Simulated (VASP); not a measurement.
A calculation with VASP 6.6.1 of PbO (Litharge) (native input, structure from a POSCAR):

Contents of INCAR:

```
SYSTEM = PbO
  ALGO = Fast
  EDIFF = 1E-6
  ENCUT = 520
  ISIF = 2
  ISMEAR = 0
  LASPH = .True.
  LCHARG = .False.
  LREAL = .False.
  LWAVE = .False.
  NBANDS = 28
  NELM = 100
  PREC = Accurate
  SIGMA = 0.05
```

Contents of KPOINTS:

```
k-points
0
Gamma
  7 7 6
  0 0 0
```

POSCAR

```
PbO
3.99
    1.000000000000      0.000000000000      0.000000000000
    0.000000000000      1.000000000000      0.000000000000
    0.000000000000      0.000000000000      1.255639097744
Pb O
2 2
Direct
    0.5000000000      0.0000000000      0.7600000000
    0.0000000000      0.5000000000      0.2400000000
    0.5000000000      0.5000000000      0.0000000000
    0.0000000000      0.0000000000      0.0000000000
```

Potentials or basis: VASP PAW LDA potentials, release 54 (Pb_d, O).

The run is started by

```bash
$ cat potpaw_LDA.54/Pb_d/POTCAR potpaw_LDA.54/O/POTCAR > POTCAR
$ mpirun -np 1 vasp_std > vasp.out
```

**Question.** Write the same calculation in another form: ASE script, structure by space group and Wyckoff sites.

**Answer.** As run:

Contents of run.py:

```python
from ase.calculators.vasp import Vasp
from ase.dft.bandgap import bandgap
from ase.spacegroup import crystal

atoms = crystal(
    ['Pb', 'O'],
    basis=[[0.5, 0.0, 0.76], [0.5, 0.5, 0.0]],
    spacegroup=129,
    setting=1,
    cellpar=[3.99, 3.99, 5.01, 90.0, 90.0, 90.0],
    primitive_cell=True,
)
calc = Vasp(
    directory='calc',
    xc='lda',
    pp='LDA',
    setups='recommended',
    pp_version='54',
    prec='Accurate',
    encut=520,
    ediff=1e-07,
    ismear=0,
    sigma=0.05,
    lreal=False,
    lasph=True,
    nelm=100,
    algo='Normal',
    isif=2,
    lwave=False,
    lcharg=False,
    kpts=[7, 7, 6],
    gamma=True,
)
atoms.calc = calc

print('energy (eV):', atoms.get_potential_energy())
print('free energy (eV):', atoms.get_potential_energy(force_consistent=True))
print('forces (eV/A):')
print(atoms.get_forces())
print('stress (eV/A^3, Voigt):', atoms.get_stress())
print('Fermi level (eV):', calc.get_fermi_level())
gap, top, bottom = bandgap(calc)
print('band gap (eV):', gap, 'from (spin, k, band)', top, 'to', bottom)
```

Potentials or basis: VASP PAW LDA potentials, release 54 (Pb_d, O).

Command:

```bash
$ python run.py
```

Both were run:

|  | native input, structure from a POSCAR | ASE script, structure by space group and Wyckoff sites |
| --- | --- | --- |
| Pressure | -3.4 GPa | -3.4 GPa |
| Largest force | 0.538 eV/Å | 0.537 eV/Å |
| Band gap on the k mesh | 1.36 eV, indirect (least direct gap 2.27 eV) | 1.36 eV, indirect (least direct gap 2.27 eV) |

Keys that steer only the numerical path or the files written may differ.

Caveat: spin-orbit coupling is left out, which as a rule narrows the gap of such compounds by several tenths of an eV; an odd mesh through Γ misses points on the zone boundary, where band edges often lie.

Time and hardware: of two timed runs behind this (LDA single point; inputs of 4 atoms), the shorter took 82 s of wall time and the longer 92 s, on one MPI rank of Intel Xeon Platinum 8488C (Sapphire Rapids). The hosts were shared with other jobs.
